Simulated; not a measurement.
**Hf2Pd: levels along high-symmetry lines**

```
Hf Pd
1.0
    -1.62550    1.62550    5.53050
     1.62550   -1.62550    5.53050
     1.62550    1.62550   -5.53050
Hf Pd
2 1
Direct
  0.33000 0.33000 0.00000
  0.67000 0.67000 0.00000
  0.00000 0.00000 0.00000
```

Atom numbers follow the list: Hf1, Hf2, Pd3.

The geometry is COD entry 1522586, unchecked; take it as a test cell.

Spin polarisation is left out, and whether a magnetic state lies lower isn't shown here.

No spin–orbit coupling, which matters for the heavy atoms here.

All numbers below come from an electronic-structure code, DFT, PBE, all-electron LAPW, scalar-relativistic.

Settings: a Γ-centred 16×16×16 k mesh, Fermi–Dirac smearing of 0.03 eV, basis error target 1 meV/atom, no spin polarisation.

Points in fractions of the reciprocal vectors of this cell: Γ (0, 0, 0), X (0, 0, 0.5), P (0.25, 0.25, 0.25), N (0, 0.5, 0), M (0.5, 0.5, -0.5), S (0.272, 0.728, -0.272), S0 (-0.272, 0.272, 0.272). The path joins them by straight lines in the order Γ–X–P–N–Γ–M–S–S0–Γ; legs that retrace an earlier one aren't tabulated. Energies are in eV from the Fermi level.

(1) Is there a gap?

(2) List the levels between -5 and 5 eV at the symmetry points.

Results:

(1) none: bands cross the Fermi level, a metal.

(2) 
Γ: -4.10, -3.97, -3.18, -2.74 (×2), -2.29, -2.05, 0.17, 1.95, 2.22 (×2), 3.15, 3.52, 3.74 (×2), 4.84
X: -4.56, -3.75, -3.72, -3.69, -2.35, -1.61, -1.51, -0.73, -0.47, -0.16, 1.69, 3.63, 4.63
P: -4.42, -3.97, -3.73 (×2), -2.16, -1.61, -1.20 (×2), -0.77, 0.90 (×2), 3.91, 4.73
N: -4.54, -4.11, -3.49, -3.10, -3.04, -2.82, -1.34, -0.68, -0.48, 0.84, 0.97, 1.66, 1.97, 1.99
M: -4.34, -4.20, -2.76 (×2), -2.27, -1.41, 0.11, 1.36, 1.58 (×2), 3.35, 4.93
S: -4.55, -4.33, -3.31, -3.06, -3.01, -2.87, -1.40, -0.55, -0.13, 0.05, 1.17, 1.63, 1.73, 2.53
S0: -4.55, -4.33, -3.31, -3.06, -3.01, -2.87, -1.40, -0.55, -0.13, 0.05, 1.17, 1.63, 1.73, 2.53

The run behind this (3 atoms in its input) took 4 min of wall time on one thread (processor not recorded). The command was `dft run input.yaml --threads 1 --pin off --max-ram 3072MiB --backend cpu --events-out ev --progress --plain --runs-dir out`. The program was a development build.
